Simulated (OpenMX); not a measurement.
SnP:

```
Sn P
1.0
     0.00000    2.77934    2.77934
     2.77934    0.00000    2.77934
     2.77934    2.77934    0.00000
Sn P
1 1
Direct
  0.50049 0.49695 0.49559
  0.98547 0.02026 0.00592
```

The cell comes from a database or a generator and needn't be the stable form of this composition.

The cell isn't the ideal one: atoms moved at random, drawn with an rms of 0.05 Å.

Base run:

* Program: OpenMX 3.8.5
* Functional: PBE
* Potentials or basis: OpenMX 2013 PBE set, Sn7.0-s3p2d2, P7.0-s2p2d1f1, grid cutoff 260 Ry
* k mesh: 11 × 11 × 11
* Occupations: fermi-dirac, width 0.05 eV
* Spin: no spin polarisation

Its results: band gap on the k mesh none (metal or under the smearing width); pressure 2.9 GPa; largest force 0.198 eV/Å.

Problem. After a change of settings the same cell gave: band gap on the k mesh none (metal or under the smearing width); pressure 4.7 GPa; largest force 0.235 eV/Å. Which change was it?
A. k mesh from 11 × 11 × 11 to 5 × 5 × 5
B. potentials or basis from OpenMX 2013 PBE set, Sn7.0-s3p2d2, P7.0-s2p2d1f1, grid cutoff 260 Ry to OpenMX 2013 PBE set, Sn7.0-s3p2d2f1, P7.0-s3p2d2f1, grid cutoff 260 Ry; k mesh from 11 × 11 × 11 to 9 × 9 × 9
C. k mesh from 11 × 11 × 11 to 3 × 3 × 3
D. potentials or basis from OpenMX 2013 PBE set, Sn7.0-s3p2d2, P7.0-s2p2d1f1, grid cutoff 260 Ry to OpenMX 2013 PBE set, Sn7.0-s3p2d1, P7.0-s2p2d1, grid cutoff 260 Ry; k mesh from 11 × 11 × 11 to 9 × 9 × 9

Solution. C.

Caveats: some runs use coarse meshes; the real-space grid is coarse for these elements, which adds noise of up to some 20 meV/atom to energies and shifts forces, pressures and volumes; the basis of atomic orbitals isn't converged, which shifts pressures, moduli and gaps.

Timing: 7 timed runs behind this (PBE single point; inputs of 2 atoms) needed 39 s to 2.2 min of wall time each (median 54 s), on one thread of Arm Neoverse V1 or Arm Neoverse V2. Launch command: `openmx SnP.dat -nt 1 > SnP.std`. The hosts were shared, so the times are rough.
